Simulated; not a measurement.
ZrO2, 12 atoms in the cell. Symmetry: Pnma, No. 62, orthorhombic system. The conventional cell has a = 7.666 Å, b = 3.448 Å, c = 5.426 Å, α = 90.00°, β = 90.00°, γ = 90.00°. Around Zr (site symmetry m) lie 7 O at 2.07 to 2.25 Å. Around O (site symmetry m) lie 4 Zr at 2.15 to 2.25 Å. O (site symmetry m) has 3 Zr at 2.07 to 2.12 Å as nearest neighbours. Measurements of this composition are mostly on another form, of space group No. 14.

```yaml
Program: an electronic-structure code
Task: single point
Functional: PBE
Potentials_or_basis: built-in PAW
Cutoff: "420 eV (not typed: the program's choice for these potentials)"
k_mesh: 2 × 5 × 3
Occupations: fermi-dirac, width 0.05 eV
Spin: no spin polarisation
```

Potentials or basis: built-in PAW.

Run with:

```sh
$ dft run input.yaml --threads 4 --pin off --max-ram 11264MiB --backend cpu --events-out ev --progress --plain --runs-dir out
```

Hardware: 4 threads of Arm Neoverse V2 (shared host).

Q: Estimate the wall time of this run.

A: It took 2.1 s on 4 threads of Arm Neoverse V2 (shared host), peak memory 0.49 GiB. Counts: scf iterations 6, plane waves 2793, k points 12, bands 60.
